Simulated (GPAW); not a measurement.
Write an ASE script for GPAW 26.7.0 that does the following.

```yaml
Task: equation of state
Functional: r2SCAN
Potentials_or_basis: GPAW PAW data sets (gpaw-data 1.2.1)
Cutoff: 600 eV
Basis: pw
k_mesh: 8 × 8 × 4
Occupations: fermi-dirac, width 0.05 eV
Spin: no spin polarisation
Ranks: 4
Maxiter: 150
Eos_scales: "[0.94, 0.96, 0.98, 1.0, 1.02, 1.04, 1.06]"
```

Hf:

```
Hf
1.0
     3.19670    0.00000    0.00000
    -1.59835    2.76842    0.00000
     0.00000    0.00000    5.05780
Hf
2
Direct
  0.66667 0.33333 0.75000
  0.33333 0.66667 0.25000
```

These files were run (other wordings do the same):

run.py

```python
from ase import Atoms
from ase.eos import EquationOfState
from ase.io import Trajectory
from ase.units import GPa
from ase.parallel import parprint
from gpaw import GPAW, PW

atoms = Atoms(['Hf', 'Hf'],
              cell=[[3.1967, 0.0, 0.0],
                    [-1.59835, 2.7684234083, 0.0],
                    [0.0, 0.0, 5.0578]],
              scaled_positions=[[0.6666666667, 0.3333333333, 0.75],
                                [0.3333333333, 0.6666666667, 0.25]],
              pbc=True)

traj = Trajectory('eos.traj', 'w')
volumes, energies = [], []
for x in [0.94, 0.96, 0.98, 1.0, 1.02, 1.04, 1.06]:
    a = atoms.copy()
    a.set_cell(atoms.cell * x**(1 / 3), scale_atoms=True)
    calc = GPAW(mode=PW(600),
                xc='MGGA_X_R2SCAN+MGGA_C_R2SCAN',
                kpts={'size': (8, 8, 4), 'gamma': True},
                occupations={'name': 'fermi-dirac', 'width': 0.05},
                nbands=24,
                convergence={'density': 1e-05, 'energy': 1e-05},
                maxiter=150,
                txt=f'eos-{x:.2f}.txt')
    a.calc = calc
    energies.append(a.get_potential_energy(force_consistent=True))
    volumes.append(a.get_volume())
    p = -a.get_stress()[:3].mean() / GPa
    calc.write(f'eos-{x:.2f}.gpw')
    traj.write(a)
    parprint(f'{x:.2f} {volumes[-1]:10.4f} A^3 {energies[-1]:14.6f} eV {p:9.3f} GPa', flush=True)

v0, e0, B = EquationOfState(volumes, energies, eos='birchmurnaghan').fit()
parprint(f'V0 = {v0:.4f} A^3, E0 = {e0:.6f} eV, B0 = {B / GPa:.2f} GPa')
```

Potentials or basis: GPAW PAW data sets (gpaw-data 1.2.1), pw.

Command:

```console
$ OMP_NUM_THREADS=1 mpirun -n 4 gpaw python run.py
```

Results of the run:

```
Equilibrium volume                        : 22.39 Å³/atom (rough: see the caveat)
Bulk modulus at fixed shape and positions : 114 GPa (rough)
```

Caveat: the cell was scaled at fixed shape and fractional positions, which overstates the stiffness of a crystal with free parameters, most of all of layers and chains; the PAW data sets were made with another functional, which shifts forces and pressure a little.

It took 110 s on 4 MPI ranks on AMD EPYC 7R43 64-Core Processor (Zen 3), on a shared host, peak memory 0.67 GiB a rank.
